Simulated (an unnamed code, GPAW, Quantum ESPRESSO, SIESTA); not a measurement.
**SrNbO3: programs and potentials compared**

```
CELL_PARAMETERS angstrom
4.06969 0.00000 0.00000
0.00000 4.06969 0.00000
0.00000 0.00000 4.06969
ATOMIC_POSITIONS crystal
Nb 0.00000 0.00000 0.00000
Sr 0.50000 0.50000 0.50000
O 0.50000 0.00000 0.00000
O 0.00000 0.00000 0.50000
O 0.00000 0.50000 0.00000
```

The cell comes from a database or a generator and needn't be the stable form of this composition.

Alike in all runs: task equation of state; functional PBEsol; k mesh 7 × 7 × 7; occupations fermi-dirac, width 0.05 eV; no spin polarisation; no spin-orbit coupling.

```csv
program and potentials,plane-wave cutoff (eV),notes,equilibrium volume (Å³/atom),bulk modulus (GPa)
"unnamed code, all-electron LAPW, scalar-relativistic",-,-,?,?
"GPAW, PAW data sets generated for this functional",800,-,12.90,186.7
"Quantum ESPRESSO, GBRV 1.5 PBEsol",612,-,12.98,189.5
"SIESTA, files PseudoDojo sr-pbesol-0.4.1-standard, DZP (energy shift 0.003 Ry; two zetas on semicore shells; d shell added on Sr)",-,atomic basis,13.24,185.0
```

Q: Estimate from the other rows what the run with the unnamed code, all-electron LAPW, scalar-relativistic gave.

A: Equilibrium volume 12.96 Å³/atom; bulk modulus 189.0 GPa. The other rows, which needn't bracket it: equilibrium volume 12.90 to 13.24; bulk modulus 185.0 to 189.5.

Timing (inputs of 5 atoms): PBEsol equation of state in the unnamed code, 34 s on 4 threads. Time covers all that its run computed. The hosts were shared, so the times are rough. The unnamed code was a development build. The version of Quantum ESPRESSO was 7.5.
